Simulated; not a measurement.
YSb2: convergence with ecutfock ratio

YSb2:

```
Sb Y
1.0
     1.80125   -3.18501    0.00000
     1.80125    3.18501    0.00000
     0.00000    0.00000    7.51645
Sb Y
2 1
Direct
  0.00000 0.50000 0.32623
  0.50000 0.00000 0.67376
  0.00000 0.00000 0.00000
```

The cell comes from a database or a generator and needn't be the stable form of this composition.

| Quantity | Value |
| --- | --- |
| Program | unnamed code |
| Task | convergence study |
| Functional | HSE06 |
| Potentials or basis | built-in PAW |
| Cutoff | 420 eV |
| Density cutoff | 1680 eV |
| k mesh | 5 × 5 × 2 |
| Occupations | gaussian, width 0.05 eV |
| Spin | no spin polarisation |

These are the settings of the first run; the series varies ecutfock ratio, with any setting tied to it.

Hardware: 2 threads of Arm Neoverse V1 (shared host).

| ecutfock ratio | energy less the tightest run, at zero smearing (meV/atom) | SCF cycles | CPU time (s) | peak memory (GiB) |
| --- | --- | --- | --- | --- |
| 1 | 22.93 | 22 | 74 | 1.1 |
| 2 | 0.09 | 22 | 82 | 1.3 |
| 3 | 0.00 | 22 | 84 | 1.4 |
| 4 | 0.00 | 22 | 84 | 1.4 |

Against the tightest run, the energy stays within 1 meV/atom from 2 on. The tightest run that finished is the yardstick and may itself not be fully converged.

Caveat, for the tightest run too: the k mesh is coarse (spacing up to 0.42 Å⁻¹), so the values aren't converged, least of all with exact exchange. The run has no spin-orbit coupling, so splittings on Sb are missing.
